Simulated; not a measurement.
Structures of AlGaAs$_{2}$: which is lowest?

Plane-wave DFT with scalar-relativistic PAW potentials, cutoff 420 eV, Γ-centred meshes chosen by cell and gap, Gaussian smearing with energies taken to zero width. Every cell was relaxed (cell and atoms) in a run of its own, within the symmetry of its start. Functional: PBEsol.

Relaxed structures (starts from databases or built by putting these elements on another compound's sites):
A. R3m, 4 atoms in the computed cell, a = 4.009 Å, c = 19.633 Å; sites (symmetry × multiplicity) Al 3m × 3, Ga 3m × 3, As 3m × 3 + 3m × 3; start: database
B. P-4m2, 4 atoms in the computed cell, a = 4.010 Å, c = 5.663 Å; sites (symmetry × multiplicity) Al -4m2 × 1, Ga -4m2 × 1, As 2mm. × 2; start: built

Question: Rank them by energy. Could pressure change the order?

Answer:
| structure | group | E − E(lowest) (meV/atom) | V (Å³/atom) | gap on mesh (eV) |
| --- | --- | --- | --- | --- |
| A | R3m | 0.0 | 22.77 | 0.82 |
| B | P-4m2 | 1.6 | 22.76 | 1.01 |

A and B are level within the 2 meV/atom that separate runs leave open. The two lowest differ in volume by under 3 %, too little for a first-order estimate of what pressure does to that pair (other pairs aren't weighed here). Other structures may lie lower than all of these, and vibrations aren't counted.

Run times: of two timed runs behind this (PBEsol cell relaxation; inputs of 4 atoms), the shorter needed 31 s of wall time and the longer 93 s, on 1 to 2 threads of Intel Xeon Platinum 8488C (Sapphire Rapids) or Intel Xeon at 2.7 GHz. The hosts were shared, and the program was a development build.
